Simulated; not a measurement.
LuNiC2 under changes of volume

One of the cells (11.359 Å³/atom); the others are scaled copies at fixed shape and fractional positions:

```xyz
4
Lattice="3.4477 0.0000 0.0000 0.0000 2.2284 2.9570 0.0000 -2.2284 2.9570" Properties=species:S:1:pos:R:3 pbc="T T T"
Lu    0.0000    0.0000    5.9035
Ni    1.7239    0.0000    2.3000
C     1.7239   -0.6870    4.1335
C     1.7239    0.6870    4.1335
```

The cell is a database's computed one.

- Program: an electronic-structure code
- Functional: PBEsol
- Potentials or basis: built-in PAW
- Cutoff: 420 eV (not typed: the program's choice for these potentials)
- k mesh: 8 × 8 × 8
- Occupations: fermi-dirac, width 0.05 eV
- Spin: collinear spin, ferromagnetic start
- Starting moments: [0.0, 1.0, 0.0, 0.0] μB

```csv
volume (Å³/atom),energy over the lowest point (meV/atom),pressure (GPa),largest force (eV/Å)
10.677,18.85,11.8,1.058
10.905,5.91,6.6,0.737
11.132,0.00,1.9,0.436
11.359,0.39,-2.3,0.153
11.586,6.48,-6.1,0.122
11.813,?,?,?
12.040,33.45,-12.6,0.610
```

Question: What does the run at 11.813 Å³/atom give?

Answer: Energy over the lowest point 17.66 meV/atom; pressure -9.6 GPa; largest force 0.373 eV/Å.

Worked out: A Birch-Murnaghan fit of order 3 (a polynomial in V^(-2/3)) to the other rows has its minimum at 11.23 Å³/atom with B0 = V·E''(V) = 210 GPa and B' = 4.1 at fixed shape and positions, which overstates the stiffness. It gives 17.65 meV/atom at 11.813 Å³/atom, against the run's 17.66, and -dE/dV = -9.6 GPa, against -9.6.

Energies are extrapolated to zero smearing.

Caveats: the PAW data sets come from PBE, with cores solved anew for the run's functional, which leaves a small shift of forces and pressure; the starting moments weren't kept; forces of over 1 eV/Å show positions far from the minimum, so gaps and moduli don't describe the material at rest (some runs).

Cost: 7 timed runs behind this (PBEsol single point; inputs of 4 atoms) took 21 to 31 s of wall time each (median 27 s), on 2 threads of AMD EPYC 7R13 (Zen 3). Launch command: `dft run input.yaml --threads 2 --pin off --max-ram 5632MiB --backend cpu --events-out ev --progress --plain --runs-dir out`. The hosts were shared with other jobs. The program was a development build.
